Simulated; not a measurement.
**N on a P site in MoP**

Theory: DFT PBE, scalar-relativistic, plane waves, PAW. Settings: 420 eV cutoff, 6×6×4 k-mesh, Gaussian smearing of 0.10 eV, no spin polarisation.

Host crystal, relaxed:

```
Mo P
1.0
     3.24104    0.00000    0.00000
    -1.62052    2.80683    0.00000
     0.00000    0.00000    3.19523
Mo P
1 1
Direct
  0.00000 0.00000 0.00000
  0.33333 0.66667 0.50000
```

Supercell of 12 atoms, rows in host cell vectors: 1 -1 0; -2 -1 0; 0 0 -2. Atoms relax at the host's cell, keeping the symmetry that the supercell leaves at the site. The cell is small, so energies carry finite-size errors of tenths of an eV. The host is a metal.

Defect: N on a P site, charge 0.

Command:

```bash
dft run input.yaml --threads 4 --pin off --max-ram 10240MiB --backend cpu --events-out ev --progress --plain --runs-dir out
```

The input:

```yaml
crystal:
  lattice:
    - [4.8615646606, -2.8068256654, 0.0]
    - [-4.8615646606, -2.8068256655, 0.0]
    - [0.0, 0.0, -6.3904533237]
  atoms:
    - { symbol: Mo, position: [0.6666666667, 0.3333333333, 0.5] }
    - { symbol: Mo, position: [0.6666666667, 0.3333333333, 0.0] }
    - { symbol: Mo, position: [0.0, 1.0, 0.5] }
    - { symbol: Mo, position: [0.0, 1.0, 0.0] }
    - { symbol: Mo, position: [0.3333333333, 0.6666666667, 0.5] }
    - { symbol: Mo, position: [0.3333333333, 0.6666666667, 0.0] }
    - { symbol: "N", position: [0.0, 0.3333333333, 0.25] }
    - { symbol: P, position: [0.0, 0.3333333333, 0.75] }
    - { symbol: P, position: [0.3333333333, 1.0, 0.25] }
    - { symbol: P, position: [0.3333333333, 1.0, 0.75] }
    - { symbol: P, position: [0.6666666667, 0.6666666667, 0.25] }
    - { symbol: P, position: [0.6666666667, 0.6666666667, 0.75] }
basis:
  ecutwfc: 420
  xc_grid: 2
kpoints:
  mp_grid: { grid: [6, 6, 4], shift: [0.0, 0.0, 0.0] }
hamiltonian:
  xc: pbe
scf:
  occupations: { method: gaussian, width: 0.1 }
output:
  forces: true
  stress: false
  eigenvalues: true
  write_density: true
  write_potential: true
  elf: true
  volumetric_format: npy
relax:
  adjacent_minimum: "off"
  f_tol: 0.025
  max_steps: 45
```

From the output:

```
Warning: RAYON_NUM_THREADS=4 ignored (pool sized by the plan → 4); use --threads N
Crystal: 12 atoms, lattice volume = 174.403 Å³
Basis set: ecut = 420 eV, 3417 PW (Γ), exchange–correlation on 80×80×90 points (8 copies of the dense FFT grid, shifted against one another)
Bands: 69, of which v1, the nominal top of the filled ones, is band 57 counted from 1 (56 counted from 0)
Symmetry: 12 space group operations
Space group: P-62m (ITA 189), of the structure as read, at distance tolerance 5.6e-5 Å
k-points: 21 of 144 (time reversal used)
relax step   1: F+E_penalty+E_count = -33904.02782338 eV  Δ(F+E_penalty+E_count) = +0.000e0 eV  max|allowed force component| = 1.027e0 eV/Å  Δτ_max = 0.0000 Å
relax step   2: F+E_penalty+E_count = -33904.40753029 eV  Δ(F+E_penalty+E_count) = -3.797e-1 eV  max|allowed force component| = 8.764e-2 eV/Å  Δτ_max = 0.1015 Å
relax step   3: F+E_penalty+E_count = -33904.40890796 eV  Δ(F+E_penalty+E_count) = -1.378e-3 eV  max|allowed force component| = 1.266e-2 eV/Å  Δτ_max = 0.0057 Å
SCF converged after 6 iterations
Free energy (F): -33904.408908 eV
E sigma→0 (E₀):  -33904.397799 eV
Fermi energy:    16.435529 eV
```

The relaxation gained 0.38 eV in 3 steps. The run took 20 s on 4 threads of Arm Neoverse V1, with other jobs on the host, peak memory 0.68 GiB.